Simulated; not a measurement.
The system is NbW.

```xyz
2
Lattice="1.6174 -2.2736 0.0000 1.6174 2.2736 0.0000 0.0000 0.0000 4.5985" Properties=species:S:1:pos:R:3 pbc="T T T"
W     1.6174    0.0000    2.2992
Nb    0.0000    0.0000    0.0000
```

The cell comes from a database or a generator and needn't be the stable form of this composition.

Below is the output of the program for this cell. Logs are shortened: lines on timing, memory, paths and dates and some standing lists are left out, and cuts for length are marked.

```text
Warning: RAYON_NUM_THREADS=1 ignored (pool sized by the plan → 1); use --threads N
The last accepted step is kept in <dir> (removed where the run ends without a failure and the disk answers)
LAPW: plane waves up to 8.811 Å⁻¹, error target 1.0e-3 eV per atom; small_component_spin mean_spin; Nb in spheres of 1.353 Å, 29 of its electrons in bands, Dirac shells []; W in spheres of 1.353 Å, 44 of its electrons in bands, Dirac shells [] (how accurate: hamiltonian.pseudopotentials.lapw.basis_error, Limitations)
Engine: dft, x86_64-unknown-linux-gnu
Pseudopotentials: kind: all_electron
Pseudopotential: W, LAPW, valence charge 44, lapw/all_electron/scalar/gaussian/W, Koelling and Harmon's equation, gaussian nucleus
Pseudopotential: Nb, LAPW, valence charge 29, lapw/all_electron/scalar/gaussian/Nb, Koelling and Harmon's equation, gaussian nucleus
Functional definition: PBEsol
  exchange = pbesol_x
  correlation = pbesol_c
Crystal: 2 atoms, lattice volume = 33.821 Å³
Basis set: ecut = 295.76927162970446 eV, 395 PW (Γ), exchange–correlation at level 2
Bands: 44, of which v1, the nominal top of the filled ones, is band 37 counted from 1 (36 counted from 0)
Symmetry: 8 space group operations
Space group: Cmmm (ITA 65), of the structure as read, at distance tolerance 3.2e-5 Å
k-points: 124 of 600
Non-local potential: W, projectors of the file, none
Non-local potential: Nb, projectors of the file, none
Initial density: superposition of atomic densities (chi_scale 0.1, normalization cell, long waves kept (reshape's long-wave potential 0.00 eV rms))
Initial wavefunctions: plane waves of lowest kinetic energy (no species holds an atomic orbital)
Functional: x = pbesol(κ = 0.804, μ = 0.12345679012345678), c = pbesol(β = 0.046)
iter 1 solved again at ethr=2.56e-3 eV; its pass at ethr=1.00e-1 eV (dr2=1.87e0 eV) is discarded
SCF iter   1: F=—  HF=-542963.875328 eV  |F-HF|=—  |Δ(HF+E_count)|=         —  Δρ=5.51e-2  dr2=1.87e0  ethr=2.56e-3  ⟨swp⟩=2.0  Hψ=32648  notcnv=0
preconditioner: auto → Kerker (q_TF=auto, 3.102 Å⁻¹)  [metal: Δε(μ)=0.011 eV  Ē_g=26.768 eV  σ=0.050 eV  W_gap=0.05  n_scr=22 (ndim 8)  ℏωp=38.8 eV  f_vac=0.000  D(μ)=2.46/eV (n_scr^D=30)]
iter 2 solved again at ethr=2.39e-4 eV; its pass at ethr=2.56e-3 eV (dr2=1.75e-1 eV) is discarded
SCF iter   2: F=—  HF=-542963.047634 eV  |F-HF|=—  |Δ(HF+E_count)|=   8.28e-1  Δρ=2.30e-2  dr2=1.75e-1  ethr=2.39e-4  ⟨swp⟩=2.0  Hψ=27590  notcnv=0
[... 91 lines left out ...]
iter 1 solved again at ethr=1.12e-10 eV; its pass at ethr=1.00e-1 eV (dr2=8.19e-8 eV) is discarded
SCF iter   1: F=—  HF=-542962.958468 eV  |F-HF|=—  |Δ(HF+E_count)|=         —  Δρ=1.30e-5  dr2=7.01e-8  ethr=1.12e-10  ⟨swp⟩=6.2  Hψ=36308  notcnv=0  reapply=23
SCF iter   2: F=-542962.958468 eV  HF=-542962.958469 eV  |F-HF|=1.34e-8  |Δ(HF+E_count)|=   1.75e-8  Δρ=8.14e-6  dr2=2.27e-8  ethr=9.60e-11  ⟨swp⟩=2.0  Hψ=16204  notcnv=0
SCF 8 converged in 2 iterations: F = -542962.958468 eV  dr2 = 2.27e-8
relax step   8: F+E_penalty+E_count = -542962.95846850 eV  Δ(F+E_penalty+E_count) = -2.302e-7 eV  max|allowed force component| = 4.930e-32 eV/Å  Δτ_max = 0.0000 Å  P = +10.001 GPa  Ω = 31.668 Å³  stress off target by 2.89e-3 GPa  SCF on the basis re-selected at this cell (its energy is not comparable with the rows above)  (2 SCF iters)
basis re-selected at this cell: Δ(F+E_penalty+E_count) = -2.302e-7 eV, ΔP = +0.000 GPa vs the last step (what re-selecting the basis moved, after the strain that the cell walked since its last selection, with what the two solves' SCF thresholds leave and, on support functions, any second-order correction that the steps lacked; it is no measure of the basis error at this ecutwfc). This SCF's stress stands 2.89e-3 GPa from its target on what of the cell is left free (relax.cell.stress_tol is 5.00e-2 GPa) and its largest allowed force component is 4.93e-32 eV/Å (relax.f_tol is 5.00e-3 eV/Å): within both
SCF converged after 2 iterations
Free energy (F): -542962.958468 eV
Harris-Foulkes:  -542962.958469 eV  (|F-HF|=1.34e-8)
Internal energy: -542962.946184 eV  (E = F + TS)
E sigma→0 (E₀):  -542962.952326 eV
Entropy (-TS):   -0.012285 eV (-6.142 meV/atom)
Fermi energy:    25.649426 eV
--- Per-component energies (eV) ---
  E_band       = -7988.276498
  E_kinetic    = 599175.598361
  E_xc         = -11888.605405
  E_electrostatic = -1130249.939140  (all electrons and nuclei)
  E_smearing   = -0.012285  (= −TS)
  E_closure    = 0.000000  (closes the sum)
  E_atoms      = -542939.716474  (free atoms, spherical and without spin; not in F)
  Σ components = -542962.958468   (vs F -542962.958468, Δ=0.00e0)
  Basis errors (estimates in eV, not in F): energy 1.9e-4 per atom: plane waves 1.6e-4 (8.3e-5 summed), levels above the bands 3.3e-85, relativity 2.9e-8, radial functions 3.3e-5, core shells 1.1e-6; eigenvalues (radial functions only) 1.3e-6; not estimated: angular momenta, meshes, grids; target (lapw.basis_error) 1.0e-3; muffin-tin radii Nb 1.324 Å, W 1.324 Å
--- Forces (eV/Å), atoms counted from 1 ---
  atom   1  W     -0.00000000     0.00000000     0.00000000
  atom   2  Nb     0.00000000     0.00000000     0.00000000
  max |Σ_I F_I| component: 9.86e-32 eV/Å
--- Stress (GPa, compression-positive) ---
       10.000435       0.000000      -0.000000
        0.000000      10.002893       0.000000
       -0.000000       0.000000       9.998344
  P = ⅓ Tr σ = 10.0006 GPa (100.006 kbar)
--- Relaxed structure (7 steps of the walk, 6 accepted, 1 SCFs on fresh bases) ---
  F+E_penalty+E_count = -542962.95846850 eV   max|allowed force component| = 4.930e-32 eV/Å   (the final SCF, on the basis selected at the relaxed cell)
  cell:  # Å, volume = 31.6682 Å³
    - [1.5806830042494762, -2.230623753780136, 0.0]
    - [1.5806830042494762, 2.230623753780136, 0.0]
    - [0.0, 0.0, 4.490786513951025]
  atoms:
    - { symbol: W, position: [0.5, 0.5, 0.5] }
    - { symbol: Nb, position: [0.0, 0.0, 0.0] }
```

Question: What input gives this log?

Answer: Relaxation of cell and atoms with PBEsol, no spin polarisation. The files as run (others can give the same):

input.yaml
```yaml
crystal:
  lattice:
    - [1.61742925, -2.2736268592, 0.0]
    - [1.61742925, 2.2736268592, 0.0]
    - [0.0, 0.0, 4.5984946638]
  atoms:
    - { symbol: W, position: [0.5, 0.5, 0.5] }
    - { symbol: Nb, position: [0.0, 0.0, 0.0] }
kpoints:
  mp_grid: { grid: [10, 10, 6] }
scf:
  occupations: { method: fermi_dirac, width: 0.05 }
hamiltonian:
  xc: pbesol
  pseudopotentials: { kind: all_electron, lapw: { basis_error: 0.001 } }
output:
  forces: true
  stress: true
relax:
  f_tol: 0.005
  max_steps: 60
  cell: { p_target: 10 }
```

Potentials or basis: all-electron LAPW, scalar-relativistic.
The run is started by
```bash
$ dft run input.yaml --threads 1 --pin off --max-ram 3072MiB --backend cpu --events-out ev --progress --plain --runs-dir out
```

Cost: the PBEsol cell relaxation behind this (2 atoms in its input) needed 8.2 min on one thread of Intel Xeon at 2.5 GHz (Skylake/Cascade Lake), with a peak memory of 0.79 GiB. The host was shared, and the program was a development build.
